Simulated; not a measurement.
input.yaml

```yaml
crystal:
  lattice:
    - [3.4380020186, 0.0, 0.0]
    - [-1.7190010093, 2.9773970864, 0.0]
    - [0.0, 0.0, 5.478]
  atoms:
    - { symbol: Tl, position: [0.3333333333, 0.6666666667, 0.25] }
    - { symbol: Tl, position: [0.6666666667, 0.3333333333, 0.75] }
hamiltonian:
  xc: r2scan
  pseudopotentials:
    kind: paw
    paw:
      Tl: "pseudopotentials/Tl.paw"
basis:
  ecutwfc: 500
  fft_grid_basis: typed
kpoints:
  mp_grid: { grid: [11, 11, 6], shift: [0, 0, 0] }
magnetization:
  spin_polarized: false
scf:
  occupations: { method: fermi_dirac, width: 0.1 }
relax:
  max_steps: 60
  f_tol: 0.01
  cell: {}
```

and its output:

```
Engine: dft, x86_64-unknown-linux-gnu
Pseudopotentials: kind: paw
Pseudopotential: Tl, paw, valence charge 13, recommended cutoff 500 eV (meta_gga) 
Functional definition: r2SCAN
  parameter k0 = 0.174
  parameter k1 = 0.065
  parameter a1 = 4.9479
  exchange = r2scan_x(k0 = k0, k1 = k1, a1 = a1)
  correlation = r2scan_c
Crystal: 2 atoms, lattice volume = 56.074 Å³
Basis set: ecut = 500 eV, 1411 PW (Γ), exchange–correlation on 108×108×160 points (64 copies of the dense FFT grid, shifted against one another)
Bands: 17, of which v1, the nominal top of the filled ones, is band 13 counted from 1 (12 counted from 0)
Symmetry: 24 space group operations
Space group: P63/mmc (ITA 194), of the structure as read, at distance tolerance 3.8e-5 Å
k-points: 64 of 726
Non-local potential: Tl, projectors of the file, l = 0: 2, l = 1: 2, l = 2: 2, l = 3: 1
PAW form: soft (Blöchl's): semilocal exchange-correlation on the pseudo side does not see the compensation charge
PAW frozen core: Tl, regenerated for the run's functional (the file was generated under x = pbe(κ = 0.804, μ = 0.2195149727645171), c = pbe(β = 0.06672455060314922))
PAW one-centre angular grid: Tl, 590 points (default); XC on 160 Gauss nodes
Initial density: superposition of atomic densities (neutral atoms: chi_scale 0, normalization atom), corrected by the library's trained network
Initial wavefunctions: pseudopotential atomic-orbital guess
Functional: x = r2scan, c = r2scan; τ floored in thin density (d = 2e-4 eV/Å³)
SCF iter   1: F=—  HF=-22917.166810 eV  |F-HF|=—  |Δ(HF+E_count)|=         —  Δρ=8.41e-3  dr2=3.44e-2  dr2_τ=1.29e-2  ethr=1.77e-3  ⟨swp⟩=6.1  Hψ=5697  notcnv=0
SCF iter   2: F=—  HF=-22917.161530 eV  |F-HF|=—  |Δ(HF+E_count)|=   5.28e-3  Δρ=3.44e-3  dr2=6.82e-3  dr2_τ=5.30e-4  ethr=1.32e-4  ⟨swp⟩=2.9  Hψ=2625  notcnv=0  defer=5
SCF iter   3: F=—  HF=-22917.159944 eV  |F-HF|=—  |Δ(HF+E_count)|=   1.59e-3  Δρ=5.71e-4  dr2=2.54e-4  dr2_τ=5.62e-6  ethr=2.62e-5  ⟨swp⟩=2.0  Hψ=1818  notcnv=0  defer=5
SCF iter   4: F=—  HF=-22917.160160 eV  |F-HF|=—  |Δ(HF+E_count)|=   2.17e-4  Δρ=2.12e-4  dr2=3.08e-5  dr2_τ=2.19e-7  ethr=9.77e-7  ⟨swp⟩=2.1  Hψ=1879  notcnv=0  defer=5
SCF iter   5: F=—  HF=-22917.160187 eV  |F-HF|=—  |Δ(HF+E_count)|=   2.63e-5  Δρ=5.72e-5  dr2=1.27e-6  dr2_τ=6.77e-8  ethr=1.18e-7  ⟨swp⟩=2.0  Hψ=1910  notcnv=0  defer=5
SCF iter   6: F=—  HF=-22917.160189 eV  |F-HF|=—  |Δ(HF+E_count)|=   2.63e-6  Δρ=2.00e-5  dr2=2.39e-7  dr2_τ=7.25e-9  ethr=3.85e-10  ⟨swp⟩=5.0  Hψ=4026  notcnv=0
SCF iter   7: F=-22917.160190 eV  HF=-22917.160190 eV  |F-HF|=2.08e-8  |Δ(HF+E_count)|=   2.31e-7  Δρ=5.80e-6  dr2=2.74e-8  dr2_τ=5.54e-10  ethr=3.85e-10  ⟨swp⟩=4.1  Hψ=3862  notcnv=0
...
SCF 6 converged in 6 iterations: F = -22917.193919 eV  dr2 = 6.32e-9
relax step   6: F+E_penalty+E_count = -22917.19391929 eV  Δ(F+E_penalty+E_count) = -3.705e-5 eV  max|allowed force component| = 5.204e-17 eV/Å  Δτ_max = 0.0000 Å  P = -0.001 GPa  Ω = 60.334 Å³  energy of the carried Pulay correction = -2.226e-6 eV  (6 SCF iters, dr2 threshold 6.98e-9 eV, accepted)
iter 1 solved again at ethr=3.73e-8 eV; its pass at ethr=3.10e-3 eV (dr2=9.70e-6 eV) is discarded
SCF iter   1: F=—  HF=-22917.193921 eV  |F-HF|=—  |Δ(HF+E_count)|=         —  Δρ=3.00e-6  dr2=6.48e-9  dr2_τ=1.03e-9  ethr=3.73e-8  ⟨swp⟩=3.0  Hψ=8736  notcnv=0
SCF iter   2: F=—  HF=-22917.193922 eV  |F-HF|=—  |Δ(HF+E_count)|=   1.13e-6  Δρ=2.07e-6  dr2=3.55e-9  dr2_τ=5.32e-11  ethr=2.49e-11  ⟨swp⟩=2.3  Hψ=1835  notcnv=0
SCF iter   3: F=—  HF=-22917.193922 eV  |F-HF|=—  |Δ(HF+E_count)|=   1.26e-9  Δρ=4.55e-7  dr2=9.32e-11  dr2_τ=4.33e-12  ethr=1.36e-11  ⟨swp⟩=2.5  Hψ=1829  notcnv=0
SCF iter   4: F=-22917.193922 eV  HF=-22917.193922 eV  |F-HF|=1.09e-11  |Δ(HF+E_count)|=  1.09e-10  Δρ=9.68e-8  dr2=3.31e-12  dr2_τ=7.32e-13  ethr=1.00e-12  ⟨swp⟩=5.3  Hψ=4730  notcnv=0
SCF 7 converged in 4 iterations: F = -22917.193922 eV  dr2 = 3.31e-12
relax step   7: F+E_penalty+E_count = -22917.19392231 eV  Δ(F+E_penalty+E_count) = -3.023e-6 eV  max|allowed force component| = 4.684e-17 eV/Å  Δτ_max = 0.0000 Å  P = -0.001 GPa  Ω = 60.334 Å³  stress off target by 6.62e-3 GPa  SCF on the basis re-selected at this cell (its energy is not comparable with the rows above)  (4 SCF iters)
basis re-selected at this cell: Δ(F+E_penalty+E_count) = -3.023e-6 eV, ΔP = +0.000 GPa vs the last step (what re-selecting the basis moved, of the pressure what is left beyond the Pulay correction that the steps carried, after the strain that the cell walked since its last selection, with what the two solves' SCF thresholds leave and, on support functions, any second-order correction that the steps lacked; it is no measure of the basis error at this ecutwfc). This SCF's stress stands 6.62e-3 GPa from its target on what of the cell is left free (relax.cell.stress_tol is 5.00e-2 GPa) and its largest allowed force component is 4.68e-17 eV/Å (relax.f_tol is 1.00e-2 eV/Å): within both
SCF converged after 4 iterations
Free energy (F): -22917.193922 eV
Harris-Foulkes:  -22917.193922 eV  (|F-HF|=1.09e-11)
Internal energy: -22917.163971 eV  (E = F + TS)
E sigma→0 (E₀):  -22917.178947 eV
Entropy (-TS):   -0.029951 eV (-14.975 meV/atom)
Fermi energy:    9.614272 eV
--- Per-component energies (eV) ---
  E_band       = -15.771735
  E_kinetic    = 668.326909
  E_local      = -1818.175181  (includes V_loc(G=0)·N_el)
  E_nonlocal   = 634.595863
  E_hartree    = 673.598072
  E_xc         = -437.068446
  E_vxc        = -313.207686  (∫ρ·V_xc dr)
  E_paw        = -20383.214532  (= ΣΔE_a)
  E_vpaw       = -558.648635  (= ΣTr[D̂ρ^β])
  E_aug_tail   = 0.000035  (compensation charges beyond the density's cutoff)
  E_vtau       = 24.140811  (kinetic-family band-sum trace: ∫τ·v_τ [+ j·A + Jᵃ·Aᵃ] dr)
  E_ewald      = -2257.306214
  E_core_change = 2.079522  (= ΣΔE_core)
  E_smearing   = -0.029951  (= −TS)
  E_closure    = 0.000000  (closes the sum)
  Σ components = -22917.193922   (vs F -22917.193922, Δ=0.00e0)
--- Forces (eV/Å), atoms counted from 1 ---
  atom   1  Tl    -0.00000000    -0.00000000     0.00000000
  atom   2  Tl    -0.00000000     0.00000000    -0.00000000
  max |Σ_I F_I| component: 9.25e-18 eV/Å
--- Stress (GPa, compression-positive) ---
        0.002291       0.000000      -0.000000
       -0.000000       0.002291       0.000000
       -0.000000       0.000000      -0.006623
  P = ⅓ Tr σ = -0.0007 GPa (-0.007 kbar)
--- Relaxed structure (5 steps of the walk, 5 accepted, 2 SCFs on fresh bases) ---
  F+E_penalty+E_count = -22917.19392231 eV   max|allowed force component| = 4.684e-17 eV/Å   (the final SCF, on the basis selected at the relaxed cell)
  cell:  # Å, volume = 60.3342 Å³
    - [3.5390101139638777, 5.4978887734338026e-33, -2.8502374235333642e-18]
    - [-1.7695050569819388, 3.064872662942779, 1.4251187117666829e-18]
    - [-4.5414751130351564e-18, 1.470075376820034e-33, 5.562492831178862]
  atoms:
    - { symbol: Tl, position: [0.33333333333333326, 0.6666666666666665, 0.25] }
    - { symbol: Tl, position: [0.6666666666666666, 0.33333333333333326, 0.7499999999999999] }
```

The r2SCAN relaxation behind this (2 atoms in its input) needed 69 s (wall time) on one thread (processor not recorded). The program was a development build.
